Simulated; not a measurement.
¹⁴N nuclear quadrupole resonance in Si3N4

Cell: a computed structure from the Materials Project (it need not be an observed phase).

Space group P31c (No. 159); a = 7.7522, c = 5.6189 Å, γ = 120.00°.

```csv
site,Wyckoff,site symmetry,x,y,z
Si1,6c,1,0.0818,0.5696,0.1964
Si3,6c,1,0.9138,0.1672,0.9885
N13,6c,1,0.3445,0.3900,0.4691
N17,2a,3..,0.0000,0.0000,0.9890
N18,6c,1,0.9964,0.3147,0.7348
N20,2b,3..,0.6667,0.3333,0.6407
```

One atom of each set is listed.

The numbers come from a DFT calculation (r2SCAN, plane waves and PAW, scalar-relativistic, 500 eV cutoff, Γ-centred 4×4×5 k-points, Fermi–Dirac smearing 0.02 eV).

¹⁴N: I = 1, Q = 20.44 mb (year-2017 value). Static lattice, zero field.

(1) At which frequencies do the ¹⁴N NQR lines lie?

## Answers

(1) For I = 1 the lines are ν± = (3/4)|C_Q|(1 ± η/3) and ν₀ = |C_Q|η/2.

```tsv
site	atoms	V_zz (10²¹ V/m²)	C_Q (MHz)	η	line frequencies (MHz)
N13	6	-4.50	-2.22	0.11	0.127, 1.60, 1.73
N17	2	-5.58	-2.76	0.00	2.07
N18	6	-4.41	-2.18	0.12	0.131, 1.57, 1.70
N20	2	-3.72	-1.84	0.00	1.38
```

An axis of threefold or higher order runs through N17 and N20, so V_zz lies along it and η is zero. At N13 and N18 V_zz stands upright on the plane through its three neighbours (within 4°) in each case.

Hardware: 1 thread of Arm Neoverse V2 (aarch64; 8 cores open to the job, memory cap 2.5 GiB, no GPU), a shared host with a load of 0.7 a core. Wall time 2.1 min, CPU time 2.1 min, peak memory 1.2 GiB.
